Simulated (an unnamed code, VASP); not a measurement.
## One calculation of InGaAs2, two programs

Contents of INCAR:

```
SYSTEM = InGaAs2
ALGO = Normal ; EDIFF = 1E-7
ENCUT = 520 ; GGA = PE
ISIF = 2 ; ISMEAR = -1
LASPH = .TRUE. ; LCHARG = .FALSE.
LREAL = .FALSE. ; LWAVE = .FALSE.
NBANDS = 26 ; NELM = 100
PREC = Accurate ; SIGMA = 0.05
```

KPOINTS

```
k-points
0
G
  6 6 5
  0 0 0
```

Contents of POSCAR:

```
InGaAs2
1.0
    4.1966446342      0.0000000000      0.0000000000
    0.0000000000      4.1966446342      0.0000000000
    0.0000000000      0.0000000000      5.9221323782
In As Ga
1 2 1
Direct
    0.0000000000      0.0000000000      0.5000000000
    0.0000000000      0.5000000000      0.2315250000
    0.5000000000      0.0000000000      0.7684750000
    0.5000000000      0.5000000000      0.0000000000
```

input.yaml

```yaml
crystal:
  lattice:
    - [4.1966446342, 0.0, 0.0]
    - [0.0, 4.1966446342, 0.0]
    - [0.0, 0.0, 5.9221323782]
  atoms:
    - { symbol: In, position: [0.0, 0.0, 0.5] }
    - { symbol: As, position: [0.0, 0.5, 0.231525] }
    - { symbol: As, position: [0.5, 0.0, 0.768475] }
    - { symbol: Ga, position: [0.5, 0.5, 0.0] }
hamiltonian:
  xc: pbe
  pseudopotentials: { kind: paw }
kpoints:
  mp_grid: { grid: [6, 6, 5] }
scf:
  occupations: { method: fermi_dirac, width: 0.05 }
output:
  forces: true
  stress: true
  eigenvalues: true
```

Change from the starting cell: volume scaled by 0.98.

Alike in both runs: task single point; functional PBE; k mesh 6 × 6 × 5; occupations fermi-dirac, width 0.05 eV; no spin polarisation.

```csv
,VASP,unnamed code
version,VASP 6.6.1,unnamed code
potentials or method,"VASP PAW PBE potentials, release 64 (In_d, As, Ga_d)",unnamed-code PAW
plane-wave cutoff (eV),520,420
valence electrons in the cell,36,56
```

```csv
,VASP,unnamed code,unnamed code less VASP
gap on the k mesh at the Fermi level (eV),none,none,-
pressure (GPa),1.2,1.1,-0.11
largest component of the traceless stress (GPa),0.20,0.21,+0.004
rms of the force components (eV/Å),0.030,0.033,+0.0028
```

Atom by atom the forces differ by 0.003 eV/Å (rms over components). A gap of «none» marks a metal or a gap that the smearing closes. With one functional, cell and mesh, what is left measures potentials, basis and numerics. The two sets of potentials don't hold the same shells in valence.

Run times:

|  | VASP | unnamed code |
| --- | --- | --- |
| wall time | not given | 2.4 s |
| run on | 1 core | 2 threads |
| processor | Intel Xeon 6975P-C (Granite Rapids) | Intel Xeon Platinum 8581C (Emerald Rapids) |
| launch command | `mpirun -np 1 vasp_std > vasp.out` | `dft run input.yaml --threads 2 --pin off --max-ram 5120MiB --backend cpu --events-out ev --progress --plain --runs-dir out` |

Each run was timed once on a shared host, so it is rough. A run may also have computed things that aren't shown. The unnamed code was a development build.
